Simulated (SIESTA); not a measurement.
FeO2:

```
Fe O
1.0
     1.49585    0.86363    4.92114
    -1.49585    0.86363    4.92114
     0.00000   -1.72726    4.92114
Fe O
1 2
Direct
  0.50000 0.50000 0.50000
  0.23208 0.23208 0.23208
  0.76792 0.76792 0.76792
```

The cell comes from a database or a generator and needn't be the stable form of this composition.

Base run:

| Property | Result |
| --- | --- |
| Program | SIESTA 5.4.2 |
| Functional | PBEsol |
| Potentials or basis | PseudoDojo 0.4 standard (PBEsol files) |
| Basis | DZP (energy shift 0.003 Ry; two zetas on semicore shells) |
| Grid cutoff | 800 Ry |
| Energy shift | 0.003 Ry |
| k mesh | 8 × 8 × 8 |
| Occupations | fermi-dirac, width 0.05 eV |
| Spin | collinear spin, ferromagnetic start |
| Starting moments | [3.0, 0.0, 0.0] μB |

Its results: band gap on the k mesh none (metal or under the smearing width); pressure -23.0 GPa; net moment 2.00 μB per cell; site moments Fe +1.98; O +0.01 μB; largest force 1.395 eV/Å.

**Question.** The run is repeated on the same cell with these changes: hubbard terms from none to Fe d U = 6 eV. What comes out?

**Answer.** Band gap on the k mesh none (metal or under the smearing width); pressure -1.0 GPa; net moment 4.00 μB per cell; site moments Fe +4.07; O -0.04 μB; largest force 0.099 eV/Å.

Caveats: short orbitals over semicore shells can move pressures by several GPa; the basis of atomic orbitals isn't converged, which shifts pressures, moduli and gaps; a cell with one magnetic atom can't hold antiferromagnetic order, which such compounds often take; semilocal functionals often make such compounds metallic where correlation or magnetic order opens a gap, which also shifts bond lengths (some runs); forces of over 1 eV/Å show positions far from the minimum, so gaps and moduli don't describe the material at rest (some runs).

Of two timed runs behind this (inputs of 3 atoms), the shorter needed 2.6 min of wall time and the longer 3.2 min, on one thread of AMD EPYC 9R45 (Zen 5). Launch command of the longer: `siesta < FeO2.fdf > FeO2.out 2>&1`. The hosts were shared, so the times are rough.
